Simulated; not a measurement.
## BRh: why energy differences converge before total energies

These are results of DFT PBE, scalar-relativistic, plane waves, PAW, not measurements.

```yaml
crystal:
  lattice:
    - [3.37707, 0.00000, 0.00000]
    - [-1.68854, 2.92463, 0.00000]
    - [0.00000, 0.00000, 4.09568]
  atoms:
    - { symbol: B, position: [0.00000, 0.00000, 0.00000] }
    - { symbol: B, position: [0.00000, 0.00000, 0.50000] }
    - { symbol: Rh, position: [0.66667, 0.33333, 0.75000] }
    - { symbol: Rh, position: [0.33333, 0.66667, 0.25000] }
```

The Γ-centred k-mesh is 15×15×10, the occupation rule is Gaussian smearing, 0.1 eV and the spin treatment is unpolarised.

A second cell has all atoms moved and the lattice slightly strained:

```yaml
crystal:
  lattice:
    - [3.35655, 0.00364, -0.01939]
    - [-1.67512, 2.93436, -0.00890]
    - [-0.02351, -0.02603, 4.10880]
  atoms:
    - { symbol: B, position: [0.99792, 0.97983, 0.99565] }
    - { symbol: B, position: [0.00794, 0.99039, 0.49274] }
    - { symbol: Rh, position: [0.69520, 0.33280, 0.75487] }
    - { symbol: Rh, position: [0.33292, 0.69060, 0.22163] }
```

It ran on a 10×10×8 mesh, another than the first cell's, which shifts the difference by nearly the same amount at every cutoff. Both were run at several values of the cutoff; energies per atom at zero smearing, errors against the largest value (600 eV), which isn't proved converged itself.

| cutoff | error, first cell (meV) | error, second cell (meV) |
| --- | --- | --- |
| 200 eV | 5391.63 | 5369.11 |
| 250 eV | 909.00 | 903.44 |
| 300 eV | 117.19 | 117.51 |
| 350 eV | 13.62 | 13.80 |
| 420 eV | 2.18 | 2.24 |

Task: At the largest value the second cell lies 78.81 meV/atom above the first. What is the error of that difference at each value, and where does each quantity come within 1 meV/atom?

Result: The error of the difference is the second cell's error less the first's:
| cutoff | difference (meV) | its error (meV) |
| --- | --- | --- |
| 200 eV | 56.29 | -22.52 |
| 250 eV | 73.25 | -5.56 |
| 300 eV | 79.13 | 0.32 |
| 350 eV | 78.99 | 0.18 |
| 420 eV | 78.87 | 0.06 |

No value below the largest brings the first cell's total energy within 1 meV/atom, while the difference is there from 300 eV on. Most of the error cancels, by a factor of about 164 in the median. A missing short wave mostly misdescribes the region near each nucleus, which both cells share; what doesn't cancel comes largely from the change of volume and bonding.

1 further run of this set isn't shown, and 8 didn't finish or converge.

Timing: 12 timed runs behind this (PBE single point; inputs of 4 atoms) needed 0.95 to 11 s of wall time each (median 3.2 s), on 2 threads (processor not recorded). The program was a development build.
